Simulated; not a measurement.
# ScS under strain

Theory: DFT PBE, scalar-relativistic, plane waves, PAW. Run with 420 eV cutoff, 12×12×8 k-mesh, Gaussian smearing of 0.10 eV, no spin polarisation.

Reference structure (relaxed):

```
CELL_PARAMETERS angstrom
2.60896 2.60896 0.00000
-2.60896 2.60896 0.00000
0.00000 0.00000 5.21792
ATOMIC_POSITIONS crystal
Sc 0.50000 0.50000 0.00000
Sc 0.00000 0.00000 0.50000
S 0.00000 0.00000 0.00000
S 0.50000 0.50000 0.50000
```

Deformation: biaxial strain in the a-b plane, with the length and tilt of c and the atoms relaxed, all within the symmetry that the strain leaves. Energies are extrapolated to zero smearing.

| strain (%) | ΔE (meV/atom) | a (Å) | b (Å) | c (Å) |
| --- | --- | --- | --- | --- |
| -4.5 | 69.0 | 3.524 | 3.524 | 5.280 |
| -3.0 | 28.6 | 3.579 | 3.579 | 5.260 |
| -1.5 | 6.6 | 3.634 | 3.634 | 5.240 |
| +0.0 | 0.0 | 3.690 | 3.690 | 5.218 |
| +1.5 | 6.3 | 3.745 | 3.745 | 5.195 |
| +3.0 | 23.2 | 3.800 | 3.800 | 5.172 |
| +4.5 | 48.8 | 3.856 | 3.856 | 5.152 |

(1) What stiffness (1/V) d²E/dε² at zero strain does a cubic fit over all points give?

(2) How does the free axis c answer a small strain?

Answers

(1) A cubic fit gives (1/V) d²E/dε² = 526 GPa at zero strain (twice the biaxial modulus).

(2) Between the innermost points its strain is -0.29 times the applied one.

Wall-clock times with 4 atoms in the input, where recorded: PBE single point, 6.7 s; PBE cell relaxation (6 runs), 36 to 61 s each. They ran on one thread (processor not recorded). The times give a sense of scale, and aren't a controlled comparison. The program was a development build.
